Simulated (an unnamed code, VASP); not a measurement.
**Two plane-wave programs on CuNi**

Contents of INCAR:

```
PREC = Accurate
ENCUT = 520
EDIFF = 1E-7
ISMEAR = -1
SIGMA = 0.05
LREAL = False
LASPH = True
NELM = 100
ALGO = Normal
ISIF = 2
LWAVE = False
LCHARG = False
ISPIN = 2
MAGMOM = 0.6 1
LORBIT = 11
LMAXMIX = 4
GGA = PE
NBANDS = 22
```

The input KPOINTS:

```
Automatic mesh
0
Gamma
  12 12 12
```

File POSCAR:

```
CuNi
1.0
    1.2552900158      0.7247420285      4.1250953957
   -1.2552900158      0.7247420285      4.1250953957
    0.0000000000     -1.4494840570      4.1250953957
Cu Ni
1 1
Direct
    0.0000000000      0.0000000000      0.0000000000
    0.5000000000      0.5000000000      0.5000000000
```

File input.yaml:

```yaml
crystal:
  lattice:
    - [1.2552900158, 0.7247420285, 4.1250953957]
    - [-1.2552900158, 0.7247420285, 4.1250953957]
    - [0.0, -1.449484057, 4.1250953957]
  atoms:
    - { symbol: Cu, position: [0.0, 0.0, 0.0], spin: 0.6 }
    - { symbol: Ni, position: [0.5, 0.5, 0.5], spin: 1.0 }
hamiltonian:
  xc: pbe
  pseudopotentials: { kind: paw }
magnetization:
  spin_polarized: true
kpoints:
  mp_grid: { grid: [12, 12, 12] }
scf:
  occupations: { method: fermi_dirac, width: 0.05 }
output:
  forces: true
  stress: true
  eigenvalues: true
```

Change from the starting cell: volume scaled by 1.04.

Alike in both runs: task single point; functional PBE; k mesh 12 × 12 × 12; occupations fermi-dirac, width 0.05 eV; collinear spin, ferromagnetic start.

|  | VASP | unnamed code |
| --- | --- | --- |
| version | VASP 6.6.1 | unnamed code |
| potentials or method | VASP PAW PBE potentials, release 64 (Cu, Ni) | unnamed-code PAW |
| plane-wave cutoff (eV) | 520 | 420 |
| valence electrons in the cell | 21 | 37 |

The unnamed code gave:

| Quantity | Value |
| --- | --- |
| gap on the k mesh at the Fermi level (eV) | none |
| pressure (GPa) | 0.8 |
| largest component of the traceless stress (GPa) | 0.46 |
| net moment per atom (μB) | 0.00 |

Problem. Estimate VASP's values.

Solution. gap on the k mesh at the Fermi level (eV): none; pressure (GPa): 1.2; largest component of the traceless stress (GPa): 0.42; net moment per atom (μB): 0.00.

A gap of «none» marks a metal or a gap that the smearing closes. With one functional, cell and mesh, what is left measures potentials, basis and numerics. The two sets of potentials don't hold the same shells in valence.

Caveats: the starting moments weren't kept (unnamed code).

Cost of the runs:

- unnamed code: 25 s of wall time on 2 threads of an Arm Neoverse V1, started by `dft run input.yaml --threads 2 --pin off --max-ram 5120MiB --backend cpu --events-out ev --progress --plain --runs-dir out`.

Each run was timed once on a host shared with other jobs, which can slow it. A time includes anything else that the run computed. The unnamed code was a development build. These times show the scale of the cost.
